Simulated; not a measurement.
An adatom of Au (last atom) in a relaxed place, one a cell, on the (001) face of C; held atoms: 1, 2, 3, 4, 5, 6, 7, 8:

```
C Au
1.0
     4.92996    0.00000    0.00000
    -2.46498    4.26947    0.00000
     0.00000    0.00000   25.73843
C Au
24 1
Direct
  0.00000 0.00000 0.33025
  0.00000 0.50000 0.33025
  0.50000 0.00000 0.33025
  0.50000 0.50000 0.33025
  0.16667 0.33333 0.33025
  0.16667 0.83333 0.33025
  0.66667 0.33333 0.33025
  0.66667 0.83333 0.33025
  0.99713 0.99856 0.46140
  0.99713 0.49857 0.46140
  0.49713 0.99857 0.46140
  0.49713 0.49857 0.46145
  0.33045 0.16521 0.46142
  0.33045 0.66524 0.46142
  0.83046 0.16523 0.46141
  0.83048 0.66524 0.46142
  0.97939 0.98971 0.59280
  0.97939 0.48968 0.59280
  0.47941 0.98971 0.59280
  0.47941 0.48971 0.59442
  0.14492 0.32247 0.59312
  0.14603 0.82302 0.59306
  0.64658 0.32247 0.59310
  0.64658 0.82412 0.59310
  0.48049 0.49025 0.70314
```

These are results of DFT PBE+D3(BJ), scalar-relativistic, plane waves, PAW, not measurements. Settings: cutoff 420 eV, Γ-centred mesh 6×6×1 on the computed 25-atom cell, Gaussian smearing of 0.10 eV; no spin polarisation. The cell repeats along c with a dipole correction in the vacuum.

It hops 2.48 Å to the relaxed place at (0.983, 0.492) in fractions of a and b. The path is a climbing-image nudged elastic band with five inner images; energies are free energies at this smearing.

Task: How high is the barrier for this hop?

Result: 0.00 eV forward and 0.00 eV backward.

| image | path length, all atoms (Å) | E − E_start (eV) | adatom x (Å) | y (Å) | height over the top atom (Å) |
| --- | --- | --- | --- | --- | --- |
| 0 | 0.00 | 0.000 | 1.16 | 2.09 | 2.80 |
| 1 | 0.53 | 0.003 | 1.57 | 1.96 | 2.81 |
| 2 | 1.07 | 0.004 | 2.03 | 1.71 | 2.82 |
| 3 | 1.60 | 0.000 | 2.50 | 1.56 | 2.76 |
| 4 | 2.14 | 0.005 | 2.95 | 1.80 | 2.84 |
| 5 | 2.56 | 0.002 | 3.32 | 1.98 | 2.82 |
| 6 | 2.98 | 0.000 | 3.64 | 2.10 | 2.83 |

Task: What does the highest image look like?

Result:
```xyz
25
Lattice="4.9300 0.0000 0.0000 -2.4650 4.2695 0.0000 0.0000 0.0000 25.7384" Properties=species:S:1:pos:R:3 pbc="T T T"
C     0.0000    0.0000    8.5000
C    -1.2325    2.1347    8.5000
C     2.4650    0.0000    8.5000
C     1.2325    2.1347    8.5000
C     0.0000    1.4232    8.5000
C    -1.2325    3.5579    8.5000
C     2.4650    1.4232    8.5000
C     1.2325    3.5579    8.5000
C    -0.0257   -0.0012   11.8783
C    -1.2582    2.1335   11.8790
C     2.4392   -0.0013   11.8783
C     1.2067    2.1335   11.8784
C     1.2068    0.7104   11.8784
C    -0.0256    2.8451   11.8784
C     3.6718    0.7103   11.8787
C     2.4393    2.8451   11.8787
C    -0.0760    0.0221   15.2555
C    -1.3048    2.1586   15.2746
C     2.3887    0.0199   15.2534
C     1.1542    2.1577   15.2536
C    -0.0725    1.4453   15.2528
C    -1.3066    3.5831   15.2537
C     2.3874    1.4442   15.2778
C     1.1581    3.5807   15.2556
Au    2.9495    1.7958   18.1180
```

Other mechanisms, such as exchange with a surface atom, weren't sought.

Spin-orbit coupling is left out, which matters for the bands of heavy elements.

Cost: 1 run of about 47 core-minutes, on Arm Neoverse V2 (shared hosts).